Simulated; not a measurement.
Input and command of a calculation (plane waves; scalar-relativistic PAW potentials unless the input names others):

```yaml
crystal:
  lattice:
    - [4.955, 0.0, 0.0]
    - [0.0, 4.955, 0.0]
    - [0.0, 0.0, 5.025]
  atoms:
    - { symbol: Sr, position: [0.0, 0.0, 0.0] }
    - { symbol: Pb, position: [0.5, 0.5, 0.0] }
    - { symbol: Pb, position: [0.0, 0.5, 0.5] }
    - { symbol: Pb, position: [0.5, 0.0, 0.5] }
basis:
  ecutwfc: 420
kpoints:
  mp_grid: { grid: [8, 7, 9] }
hamiltonian:
  xc: pbe
scf:
  occupations: { method: gaussian, width: 0.1 }
  max_iter: 100
output:
  forces: true
  eigenvalues: true
  stress: true
relax:
  adjacent_minimum: "off"
  f_tol: 0.005
  max_steps: 80
  cell: { stress_tol: 0.05 }
```

```bash
dft run input.yaml --threads 2 --pin off --max-ram 5120MiB --backend cpu --events-out ev --progress --plain --runs-dir out
```

Abridged log:
```
Basis set: ecut = 420 eV, 2421 PW (Γ), exchange–correlation on 72×72×72 points (8 copies of the dense FFT grid, shifted against one another)
Bands: 32, of which v1, the nominal top of the filled ones, is band 26 counted from 1 (25 counted from 0)
Symmetry: 8 space group operations
k-points: 100 of 504
SCF iter   1: F=—  HF=-39264.855840 eV  |F-HF|=—  |Δ(HF+E_count)|=         —  Δρ=1.20e-3  dr2=6.01e-3  ethr=1.77e-3  ⟨swp⟩=10.3  Hψ=19158  notcnv=0
SCF iter   2: F=—  HF=-39264.856567 eV  |F-HF|=—  |Δ(HF+E_count)|=   7.27e-4  Δρ=7.02e-4  dr2=1.80e-3  ethr=1.16e-5  ⟨swp⟩=2.1  Hψ=6067  notcnv=0
SCF iter   3: F=—  HF=-39264.856271 eV  |F-HF|=—  |Δ(HF+E_count)|=   2.96e-4  Δρ=2.66e-4  dr2=3.57e-4  ethr=3.46e-6  ⟨swp⟩=2.0  Hψ=3481  notcnv=0
SCF iter   4: F=—  HF=-39264.856152 eV  |F-HF|=—  |Δ(HF+E_count)|=   1.19e-4  Δρ=9.68e-5  dr2=3.33e-5  ethr=6.87e-7  ⟨swp⟩=2.0  Hψ=3605  notcnv=0
SCF iter   5: F=—  HF=-39264.856152 eV  |F-HF|=—  |Δ(HF+E_count)|=   5.39e-8  Δρ=2.61e-5  dr2=1.13e-6  ethr=6.41e-8  ⟨swp⟩=2.0  Hψ=4266  notcnv=0
SCF iter   6: F=—  HF=-39264.856152 eV  |F-HF|=—  |Δ(HF+E_count)|=   1.57e-7  Δρ=7.01e-6  dr2=2.47e-7  ethr=2.17e-9  ⟨swp⟩=2.0  Hψ=3907  notcnv=0
SCF iter   7: F=-39264.856152 eV  HF=-39264.856152 eV  |F-HF|=1.35e-8  |Δ(HF+E_count)|=   5.84e-8  Δρ=2.28e-6  dr2=2.16e-8  ethr=1.92e-10  ⟨swp⟩=10.6  Hψ=16313  notcnv=0
SCF 1 converged in 7 iterations: F = -39264.856152 eV  dr2 = 2.16e-8
relax step   1: F+E_penalty+E_count = -39264.85615187 eV  Δ(F+E_penalty+E_count) = +0.000e0 eV  max|allowed force component| = 1.515e-28 eV/Å  Δτ_max = 0.0000 Å  P = +1.706 GPa  Ω = 123.374 Å³  (7 SCF iters, dr2 threshold 1.00e-7 eV, accepted)
Crystal: 4 atoms, lattice volume = 129.105 Å³
Basis set: ecut = 420 eV, 2517 PW (Γ), exchange–correlation on 72×72×72 points (8 copies of the dense FFT grid, shifted against one another)
Initial density: handed on by an earlier stage of this run
Initial wavefunctions: those handed on with the density
SCF iter   1: F=—  HF=-39264.892658 eV  |F-HF|=—  |Δ(HF+E_count)|=         —  Δρ=1.73e-3  dr2=1.65e-2  ethr=3.06e-5  ⟨swp⟩=1.9  Hψ=20504  notcnv=0
   ...
SCF iter   3: F=—  HF=-39264.886998 eV  |F-HF|=—  |Δ(HF+E_count)|=   8.38e-7  Δρ=8.29e-6  dr2=1.44e-7  ethr=1.39e-8  ⟨swp⟩=2.0  Hψ=3722  notcnv=0
SCF iter   4: F=—  HF=-39264.886998 eV  |F-HF|=—  |Δ(HF+E_count)|=   1.85e-8  Δρ=3.07e-6  dr2=1.70e-8  ethr=2.78e-10  ⟨swp⟩=2.0  Hψ=5704  notcnv=0
SCF iter   5: F=-39264.886998 eV  HF=-39264.886998 eV  |F-HF|=1.53e-10  |Δ(HF+E_count)|=  1.31e-10  Δρ=8.85e-7  dr2=9.85e-10  ethr=2.46e-11  ⟨swp⟩=5.8  Hψ=13378  notcnv=0
SCF 4 converged in 5 iterations: F = -39264.886998 eV  dr2 = 9.85e-10
relax step   4: F+E_penalty+E_count = -39264.88699761 eV  Δ(F+E_penalty+E_count) = -6.902e-5 eV  max|allowed force component| = 5.059e-29 eV/Å  Δτ_max = 0.0000 Å  P = +0.000 GPa  Ω = 128.948 Å³  energy of the carried Pulay correction = -5.810e-4 eV  (5 SCF iters, dr2 threshold 1.28e-8 eV, accepted)
Initial wavefunctions: pseudopotential atomic-orbital guess (no wavefunctions were taken with the density)
SCF iter   1: F=—  HF=-39264.887595 eV  |F-HF|=—  |Δ(HF+E_count)|=         —  Δρ=6.06e-5  dr2=8.34e-7  ethr=4.51e-7  ⟨swp⟩=3.4  Hψ=28047  notcnv=0
SCF iter   2: F=—  HF=-39264.887593 eV  |F-HF|=—  |Δ(HF+E_count)|=   1.73e-6  Δρ=3.10e-5  dr2=1.92e-7  ethr=1.60e-9  ⟨swp⟩=2.6  Hψ=5912  notcnv=0
SCF iter   3: F=—  HF=-39264.887595 eV  |F-HF|=—  |Δ(HF+E_count)|=   1.68e-6  Δρ=4.31e-6  dr2=6.80e-9  ethr=3.68e-10  ⟨swp⟩=2.0  Hψ=5353  notcnv=0
SCF iter   4: F=—  HF=-39264.887595 eV  |F-HF|=—  |Δ(HF+E_count)|=   1.91e-8  Δρ=2.47e-7  dr2=1.22e-10  ethr=1.31e-11  ⟨swp⟩=3.0  Hψ=5959  notcnv=0
SCF iter   5: F=-39264.887595 eV  HF=-39264.887595 eV  |F-HF|=1.46e-11  |Δ(HF+E_count)|=  2.18e-11  Δρ=1.08e-7  dr2=1.65e-11  ethr=1.00e-12  ⟨swp⟩=7.7  Hψ=14783  notcnv=0
SCF 5 converged in 5 iterations: F = -39264.887595 eV  dr2 = 1.65e-11
SCF converged after 5 iterations
Free energy (F): -39264.887595 eV
Harris-Foulkes:  -39264.887595 eV  (|F-HF|=1.46e-11)
Internal energy: -39264.880178 eV  (E = F + TS)
E sigma→0 (E₀):  -39264.883886 eV
Entropy (-TS):   -0.007417 eV (-1.854 meV/atom)
Fermi energy:    9.918503 eV
--- Forces (eV/Å), atoms counted from 1 ---
  atom   1  Sr     0.00000000     0.00000000     0.00000000
  atom   2  Pb     0.00000000     0.00000000     0.00000000
  atom   3  Pb     0.00000000     0.00000000     0.00000000
  atom   4  Pb     0.00000000     0.00000000     0.00000000
--- Stress (GPa, compression-positive) ---
        0.001582       0.000000       0.000000
        0.000000       0.002008       0.000000
        0.000000       0.000000      -0.002981
  P = ⅓ Tr σ = 0.0002 GPa (0.002 kbar)
--- Relaxed structure (4 steps of the walk, 4 accepted, 1 SCFs on fresh bases) ---
  F+E_penalty+E_count = -39264.88759473 eV   max|allowed force component| = 3.787e-29 eV/Å   (the final SCF, on the basis selected at the relaxed cell)
  cell:  # Å, volume = 128.9485 Å³
    - [5.05167192, 0.0, 0.0]
    - [0.0, 5.06470388, 0.0]
    - [0.0, 0.0, 5.03995977]
  atoms:
    - { symbol: Sr, position: [0.0, 0.0, 0.0] }
    - { symbol: Pb, position: [0.5, 0.5, 0.0] }
    - { symbol: Pb, position: [0.0, 0.5, 0.5] }
    - { symbol: Pb, position: [0.5, 0.0, 0.5] }
```

**Question.** What is wrong with this input?

**Answer.** The fault is a mesh that breaks the symmetry (kpoints.mp_grid.grid: [8, 8, 8] → [8, 7, 9], the first being the value of the sound run). Setting it back cures it. The log, from which this was withheld above, says: «Warning: crystal.symmetry: narrowed to the stabiliser of the k-point mesh — unitary ops 16 → 8; excluded 8 operations that carry a point of the 8×7×9 mesh (shift [0, 0, 0]) off the mesh (the run samples exactly the mesh kpoints.mp_grid names, as under crystal.symmetry.detect: false, and its converged state has the mesh's symmetry, not the crystal's; ε∞ …» The run converged all the same, with an energy at zero smearing 1.29 meV/atom above the reference's, a relaxed volume of 32.24 Å³/atom, pressure 0.00 GPa, largest force 0.000 eV/Å, no gap on the mesh, so convergence alone doesn't show that an input is right. A reference run from the same start on usual settings converged, and the end of its own relaxation has a relaxed volume of 32.25 Å³/atom, pressure 0.00 GPa, largest force 0.000 eV/Å, no gap on the mesh.

Time: 57 s on 2 threads of Arm Neoverse V1 (shared host), peak memory 0.59 GiB.